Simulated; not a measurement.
ZnPt:

```xyz
2
Lattice="2.8640 0.0000 0.0000 0.0000 2.8640 0.0000 0.0000 0.0000 3.5100" Properties=species:S:1:pos:R:3 pbc="T T T"
Pt    0.0000    0.0000    0.0000
Zn    1.4320    1.4320    1.7550
```

| Property | Result |
| --- | --- |
| Program | unnamed code |
| Task | relaxation of cell and atoms |
| Functional | PBEsol |
| Dispersion | D3(BJ) |
| Potentials or basis | built-in PAW |
| Cutoff | 420 eV (not typed: the program's choice for these potentials) |
| k mesh | 9 × 9 × 8 |
| Occupations | fermi-dirac, width 0.05 eV |
| Spin | no spin polarisation |

At the start: volume 14.40 Å³/atom.

Where does the relaxation end?

It ends after 6 steps and the volume is 13.50 Å³/atom (-6.2 %); space group P4/mmm (No. 123, to 0.05 Å).

Step by step:
| step | energy change (eV) | largest force (eV/Å) | volume (Å³) |
| --- | --- | --- | --- |
| 1 | 0.0000 | 0.0000 | 28.79 |
| 2 | -0.0434 | 0.0000 | 26.01 |
| 3 | -0.0731 | 0.0000 | 27.16 |
| 4 | -0.0740 | 0.0000 | 27.03 |
| 5 | -0.0741 | 0.0000 | 27.01 |
| 6 | -0.0728 | 0.0000 | 27.01 |

Final structure:
```yaml
crystal:
  lattice:
    - [2.81687, 0.00000, 0.00000]
    - [0.00000, 2.81687, 0.00000]
    - [0.00000, 0.00000, 3.40354]
  atoms:
    - { symbol: Pt, position: [0.00000, 0.00000, 0.00000] }
    - { symbol: Zn, position: [0.50000, 0.50000, 0.50000] }
```

Caveat: the plane-wave basis is chosen anew once the cell has moved, so the energies of steps on either side of that aren't comparable; pairwise dispersion overbinds metals, which lowers pressure and volume; the PAW data sets come from PBE, with cores solved anew for the run's functional, which leaves a small shift of forces and pressure.

The PBEsol+D3(BJ) cell relaxation behind this (2 atoms in its input) took 8 s on 2 threads of Arm Neoverse V1, with a peak memory of 0.34 GiB. Launch command: `dft run input.yaml --threads 2 --pin off --max-ram 5632MiB --backend cpu --events-out ev --progress --plain --runs-dir out`. The host was shared, so the time is rough. The program was a development build.
